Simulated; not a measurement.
# TaC (Fm-3m): equation of state with a fit, by script

Wanted for TaC (Fm-3m): an equation of state with a fit.

The COD entry's cell or inner coordinates are ideal or old and differ from later refinements, so a difference from it is no clean test against experiment.

All numbers are computed with an electronic-structure code through its Python package. Level of theory: DFT PBEsol, plane waves, PAW.

## Step 1: Starting point

The structure is cubic, space group Fm-3m (No. 225). The conventional cell has a = 4.446 Å, b = 4.446 Å, c = 4.446 Å, α = 90.00°, β = 90.00°, γ = 90.00°. Ta (site symmetry m-3m) is surrounded by 6 C at 2.22 Å. Around C (site symmetry m-3m) lie 6 Ta at 2.22 Å.

The script holds or builds the structure itself.

## Step 2: The code

eos_tac.py reads:

```python
# -*- coding: utf-8 -*-
"""Bulk modulus of TaC from an E(V) curve."""

import logging
import sys

import dft as az
import numpy as np

logging.basicConfig(stream=sys.stdout, format="%(name)s: %(message)s")
logger = logging.getLogger("run")
logger.setLevel(logging.INFO)

VECTORS = np.array([
    [0.0, 2.223, 2.223],
    [2.223, 0.0, 2.223],
    [2.223, 2.223, 0.0],
])
SITES = [
    ("Ta", (0.0, 0.0, 0.0)),
    ("C", (0.5, 0.5, 0.5)),
]


def on_lattice(cell):
    crystal = az.Crystal(lattice=az.Lattice.of(cell))
    for symbol, position in SITES:
        crystal = crystal.atom(symbol, position)
    return crystal


def main():
    # uniform scaling of the cell
    volumes, energies, pressures = [], [], []
    for scale in np.linspace(0.92, 1.08, 7):
        cell = VECTORS * scale ** (1 / 3)
        base = (
            on_lattice(cell).calculation()
            .pseudopotentials("paw")
            .functional(az.Functional.PBESOL)
            .occupations("fermi_dirac", width=0.05)
            .basis(500)
            .kpoints(11, 11, 11)
            .stress()
        )
        rep = base.run().report
        volumes.append(abs(np.linalg.det(cell)) / len(SITES))
        energies.append(rep["free_energy_ev"] / len(SITES))
        pressures.append(np.trace(rep["stress_gpa"]) / 3)
        logger.info(f"V = {volumes[-1]:8.4f} A^3/atom  F = {energies[-1]:.5f} eV/atom  P = {pressures[-1]:8.3f} GPa")

    # third-order Birch-Murnaghan: a cubic in V^(-2/3)
    x = np.array(volumes) ** (-2 / 3)
    poly = np.polynomial.Polynomial.fit(x, energies, 3).convert()
    roots = poly.deriv().roots()
    x0 = min((r.real for r in roots if abs(r.imag) < 1e-9 and poly.deriv(2)(r.real) > 0), key=lambda r: abs(r - x.mean()))
    v0 = x0 ** -1.5
    b0 = 4 / 9 * poly.deriv(2)(x0) * v0 ** (-7 / 3) * 160.21766
    b1 = 4 + 2 / 3 * x0 * poly.deriv(3)(x0) / poly.deriv(2)(x0)
    logger.info(f"V0 = {v0:.4f} A^3/atom, B0 = {b0:.1f} GPa, dB/dP = {b1:.2f}")


if __name__ == "__main__":
    main()
```

## Step 3: The input behind the calls

The package turns the script's settings into the engine's input (first run):

```yaml
crystal:
  lattice:
    - [0.0, 2.162064960684517, 2.162064960684517]
    - [2.162064960684517, 0.0, 2.162064960684517]
    - [2.162064960684517, 2.162064960684517, 0.0]
  atoms:
    - { symbol: Ta, position: [0.0, 0.0, 0.0] }
    - { symbol: C, position: [0.5, 0.5, 0.5] }
basis:
  ecutwfc: 500.0
kpoints:
  mp_grid:
    grid: [11, 11, 11]
hamiltonian:
  xc: pbesol
  pseudopotentials:
    kind: paw
scf:
  occupations:
    method: fermi_dirac
    width: 0.05
output:
  stress: true
```

## Step 4: The run

On the command line:

```
> python eos_tac.py
```

The program printed:

```text
run: V =  10.1066 A^3/atom  F = -5027.19651 eV/atom  P =   32.096 GPa
run: V =  10.3996 A^3/atom  F = -5027.24324 eV/atom  P =   19.320 GPa
run: V =  10.6925 A^3/atom  F = -5027.26817 eV/atom  P =    8.209 GPa
run: V =  10.9855 A^3/atom  F = -5027.27414 eV/atom  P =   -1.458 GPa
run: V =  11.2784 A^3/atom  F = -5027.26360 eV/atom  P =   -9.872 GPa
run: V =  11.5714 A^3/atom  F = -5027.23870 eV/atom  P =  -17.192 GPa
run: V =  11.8643 A^3/atom  F = -5027.20131 eV/atom  P =  -23.558 GPa
run: V0 = 10.9386 A^3/atom, B0 = 343.9 GPa, dB/dP = 4.19
```

It took 7.5 s on 1 thread of Arm Neoverse V2, shared host; peak memory 0.36 GiB.

## Step 5: Inputs of later runs

The engine's inputs for some of the other runs:

Run 3, against run 1:

```diff
@@ -3,3 +3,3 @@
-    - [0.0, 2.162064960684517, 2.162064960684517]
-    - [2.162064960684517, 0.0, 2.162064960684517]
-    - [2.162064960684517, 2.162064960684517, 0.0]
+    - [0.0, 2.20306170623155, 2.20306170623155]
+    - [2.20306170623155, 0.0, 2.20306170623155]
+    - [2.20306170623155, 2.20306170623155, 0.0]
```

Run 4, against run 1:

```diff
@@ -3,3 +3,3 @@
-    - [0.0, 2.162064960684517, 2.162064960684517]
-    - [2.162064960684517, 0.0, 2.162064960684517]
-    - [2.162064960684517, 2.162064960684517, 0.0]
+    - [0.0, 2.223, 2.223]
+    - [2.223, 0.0, 2.223]
+    - [2.223, 2.223, 0.0]
```

Run 6, against run 1:

```diff
@@ -3,3 +3,3 @@
-    - [0.0, 2.162064960684517, 2.162064960684517]
-    - [2.162064960684517, 0.0, 2.162064960684517]
-    - [2.162064960684517, 2.162064960684517, 0.0]
+    - [0.0, 2.261837526974775, 2.261837526974775]
+    - [2.261837526974775, 0.0, 2.261837526974775]
+    - [2.261837526974775, 2.261837526974775, 0.0]
```

## Step 6: The runs side by side

The 7 runs, in the order started:

```csv
run,volume (Å³/atom),energy from run 4 (meV/atom),pressure (GPa),SCF cycles,CPU time (s)
1,10.107,77.63,32.10,6,0.94
2,10.400,30.90,19.32,6,0.83
3,10.693,5.97,8.21,6,0.85
4,10.985,0.00,-1.46,6,0.86
5,11.278,10.54,-9.87,6,0.85
6,11.571,35.43,-17.19,6,0.87
7,11.864,72.82,-23.56,6,0.9
```

Energies are free energies F = E - TS of the smeared occupations. 

## Step 7: Outcome

| quantity | value |
| --- | --- |
| runs compared | 7 |
| range of energy | 77.63 meV/atom |
| lowest point, volume (Å³/atom) | 10.985 |
| equilibrium volume (fit) | 10.94 Å³/atom |
| bulk modulus (fit) | 344 GPa |

**Reading.** A third-order Birch-Murnaghan fit through the 7 points has its minimum at 10.94 Å³ an atom, 0.4 % below the typed cell, with a bulk modulus of 344 GPa and dB/dP = 4.2. From that minimum the energy rises by 77.8 meV an atom on the compressed side and 73.0 meV on the expanded side. Notes:
- The mesh is modest for a metal, so energies can be off by several to tens of meV an atom and pressures by half a GPa or more; differences at equal mesh fare better.
- Of the deposited cell: the entry's cell lengths or inner coordinates differ somewhat from later room-temperature determinations.
- Pressure is positive in compression.
- Spin-orbit coupling, which matters for elements this heavy, is left out.
